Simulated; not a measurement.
Ga3Co: do energies and stresses tell the same story?

These are results of DFT PBE, scalar-relativistic, plane waves, PAW, not measurements.

Plane waves to 420 eV, a k mesh through Γ of 6×6×6 on the computed 16-atom cell and Gaussian smearing (0.10 eV); no spin polarisation.

Relaxed cell: P4_2/mnm, a = 6.261 Å, b = 6.261 Å, c = 6.482 Å, α = 90.00°, β = 90.00°, γ = 90.00°, 16 atoms in the primitive cell. Whether it is the stable form of this composition wasn't checked.

Energies at zero smearing and pressures from the stress tensor, at volumes with shape and atoms relaxed:
```json
{"V (Å³/atom)": "13.974", "E − E(first) (meV/atom)": "0.00", "P (GPa)": "16.99"}
{"V (Å³/atom)": "14.451", "E − E(first) (meV/atom)": "-42.22", "P (GPa)": "11.58"}
{"V (Å³/atom)": "14.927", "E − E(first) (meV/atom)": "-69.69", "P (GPa)": "7.04"}
{"V (Å³/atom)": "15.404", "E − E(first) (meV/atom)": "-84.75", "P (GPa)": "3.22"}
{"V (Å³/atom)": "15.880", "E − E(first) (meV/atom)": "-89.37", "P (GPa)": "-0.01"}
{"V (Å³/atom)": "16.356", "E − E(first) (meV/atom)": "-85.19", "P (GPa)": "-2.71"}
{"V (Å³/atom)": "16.833", "E − E(first) (meV/atom)": "-73.63", "P (GPa)": "-4.97"}
{"V (Å³/atom)": "17.468", "E − E(first) (meV/atom)": "-48.77", "P (GPa)": "-7.41"}
```

Check P = −dE/dV between neighbouring volumes, and get the bulk modulus from the pressures alone.

With 1 eV/Å³ = 160.2 GPa:
```csv
middle V (Å³/atom),−ΔE/ΔV (GPa),mean P (GPa)
14.213,14.198,14.288
14.689,9.238,9.311
15.165,5.066,5.127
15.642,1.554,1.604
16.118,-1.405,-1.356
16.595,-3.889,-3.837
17.150,-6.270,-6.190
```

The two differ by 0.09 GPa at most. The mean of two end pressures misses the average over a step by about ΔV² P″/12, up to 0.08 GPa here; with that taken off 0.03 GPa remains. The stress is the derivative of the free energy, not of the energy at zero smearing, and with free energies 0.01 GPa remains. Around V = 15.880 Å³/atom, the two neighbours give B = −V ΔP/ΔV = 15.880 × 5.92 / 0.953 = 98.7 GPa, against B0 = 98.2 GPa from the Birch–Murnaghan fit of the energies.

A ferromagnetic start lost its moments in a first run, so spin was left out; other magnetic orders weren't tried.

Wall time of the runs with 16 atoms in the input, where recorded: PBE single point, 53 s; PBE fixed-volume relaxation (7 runs), 58 to 77 s each; PBE cell relaxation, 78 s. They ran on 4 threads (processor not recorded). The times give a sense of scale, and aren't a controlled comparison. The program was a development build.
